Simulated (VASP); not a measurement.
# MgAl2C2 in VASP: the effect of functional

MgAl2C2:

```
Al Mg C
1.0
     3.37700    0.00000    0.00000
    -1.68850    2.92457    0.00000
     0.00000    0.00000    5.81700
Al Mg C
2 1 2
Direct
  0.66667 0.33333 0.62270
  0.33333 0.66667 0.37730
  0.00000 0.00000 0.00000
  0.66667 0.33333 0.26540
  0.33333 0.66667 0.73460
```

Alike in all runs:

- Program: VASP 6.6.1
- Task: band structure
- Cutoff: 520 eV
- k mesh: 7 × 7 × 4
- Occupations: fermi-dirac, width 0.05 eV
- Spin: no spin polarisation

Task: One run gave: gap on the mesh 2.42 eV. Which functional did it use?
A. TB-mBJ
B. LDA
C. revPBE
D. BLYP
E. SCAN

Result: A.

```tsv
functional	potentials or basis	gap on the mesh (eV)
LDA	VASP PAW LDA potentials, release 64 (Al, Mg, C)	1.62
PBEsol	VASP PAW PBE potentials, release 64 (Al, Mg, C)	1.58
RPBE	VASP PAW PBE potentials, release 64 (Al, Mg, C)	1.67
revPBE	VASP PAW PBE potentials, release 64 (Al, Mg, C)	1.66
BLYP	VASP PAW PBE potentials, release 64 (Al, Mg, C)	1.94
AM05	VASP PAW PBE potentials, release 64 (Al, Mg, C)	1.56
PW91	VASP PAW PBE potentials, release 64 (Al, Mg, C)	1.69
r2SCAN	VASP PAW PBE potentials, release 64 (Al, Mg, C)	2.06
SCAN	VASP PAW PBE potentials, release 64 (Al, Mg, C)	1.99
TPSS	VASP PAW PBE potentials, release 64 (Al, Mg, C)	1.65
TB-mBJ	VASP PAW PBE potentials, release 64 (Al, Mg, C)	2.42
```

Caveats: forces of over 1 eV/Å show positions far from the minimum, so gaps and moduli don't describe the material at rest (some runs).

A k mesh can miss the band edges.

Runs at the PBE level aren't shown here.

Time and hardware: 11 timed runs behind this (inputs of 5 atoms) took 52 s to 4.4 min of wall time each (median 70 s), on one MPI rank of Intel Xeon Platinum 8488C (Sapphire Rapids). Of these: LDA band structure, 52 s; PBEsol band structure, 54 s; AM05 band structure, 69 s; BLYP band structure, 87 s; TPSS band structure, 3.8 min; r2SCAN band structure, 4.4 min. The times give a sense of scale, and aren't a controlled comparison. The hosts were shared with other jobs, which can slow a run.
